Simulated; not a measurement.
**Ba (Fm-3m): PBEsol against r²SCAN**

```yaml
crystal:
  lattice:
    - [0.00000, 3.08140, 3.08140]
    - [3.08140, 0.00000, 3.08140]
    - [3.08140, 3.08140, 0.00000]
  atoms:
    - { symbol: Ba, position: [0.00000, 0.00000, 0.00000] }
```

This cell (58.52 Å³ an atom) was relaxed by PAW under PBEsol, and each functional gets its own cell relaxed so. Quantity: harmonic phonons by finite displacements (negative means unstable), on a 4×4×4 q mesh. The structure is a database entry and needn't be the stable phase.

Runs: (1) PBEsol, all-electron LAPW, scalar-relativistic; k mesh 12×12×12, Fermi-Dirac smearing of 0.050 eV, basis error target 0.5 meV/atom. (2) r²SCAN, all-electron LAPW, scalar-relativistic; k mesh 12×12×12, Fermi-Dirac smearing of 0.100 eV, basis error target 1 meV/atom.

Under PBEsol: highest mode = 84.9 cm⁻¹, lowest at L = 39.2 cm⁻¹, lowest at X = 55.6 cm⁻¹, lowest at W = 49.2 cm⁻¹, Grüneisen γ (heat-capacity mean at 300 K) = 0.51.

Task: Which way does r²SCAN move the volume, and by how much?

Result: a = 6.465 Å, 67.56 Å³ an atom: 15.5 % larger.

Task: What does r²SCAN give for these quantities?

Result: 

```tsv
quantity	PBEsol	r²SCAN	change
highest mode	84.9 cm⁻¹	79.6 cm⁻¹	-6 %
lowest at L	39.2 cm⁻¹	28.4 cm⁻¹	-28 %
lowest at X	55.6 cm⁻¹	51.5 cm⁻¹	-7 %
lowest at W	49.2 cm⁻¹	42.2 cm⁻¹	-14 %
Grüneisen γ (heat-capacity mean at 300 K)	0.51	0.36	-28 %
```

Limits of these numbers: responses of metals move with mesh and smearing.

Wall-clock times, where recorded: r2SCAN phonon run, 10 min on 2 threads of Intel Xeon Platinum 8375C (Ice Lake); PBEsol phonon run, 12 min on 2 threads of Arm Neoverse V2. Launch command of the longer: `dft run input.yaml --threads 2 --pin off --max-ram 5120MiB --backend cpu --events-out ev --progress --plain --runs-dir out`. Each time covers all that its run computed. The hosts were shared, and the program was a development build.
